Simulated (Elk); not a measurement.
# EuO under changes of volume

One of the cells (17.354 Å³/atom); the others are scaled copies at fixed shape and fractional positions:

```
CELL_PARAMETERS angstrom
0.00000 2.58898 2.58898
2.58898 0.00000 2.58898
2.58898 2.58898 0.00000
ATOMIC_POSITIONS crystal
Eu 0.00000 0.00000 0.00000
O 0.50000 0.50000 0.50000
```

```yaml
Program: Elk 11.2.3 (patched build)
Functional: PBEsol
Potentials_or_basis: APW+lo converged
rgkmax: 10
k_mesh: 9 × 9 × 9
Occupations: fermi-dirac, width 0.05 eV
Spin: collinear spin, ferromagnetic start
Seed_fields_in_the_spheres: "[7.0, 0.0] a.u."
```

```tsv
volume (Å³/atom)	energy over the lowest point (meV/atom)	moment (μB per cell)
15.992	0.00	6.95
16.333	11.75	6.96
16.673	27.06	6.97
17.354	?	?
17.694	90.69	6.99
18.034	116.67	6.99
```

Problem. What does the run at 17.354 Å³/atom give?

Solution. Energy over the lowest point 66.80 meV/atom; moment 6.98 μB per cell.

Worked out: A Birch-Murnaghan fit of order 3 (a polynomial in V^(-2/3)) to the other rows has no minimum within the range. It gives 66.90 meV/atom at 17.354 Å³/atom, against the run's 66.80. A straight line through the other rows of the moment, of slope 0.02 μB per Å³/atom, gives 6.98 μB, against the run's 6.98.

Energies are extrapolated to zero smearing.

Caveats: no other magnetic states were tried; a cell with one magnetic atom can't hold antiferromagnetic order, which such compounds often take; without U or exact exchange the f levels are misplaced, which can close gaps and shift moments and volumes.

Time and hardware: 6 timed runs behind this (PBEsol equation of state; inputs of 2 atoms) took 66 to 81 s of wall time each (median 77 s), on 4 threads of AMD EPYC 7R13 (Zen 3). Launch command: `OMP_NUM_THREADS=4 elk`. The hosts were shared, so the times are rough.
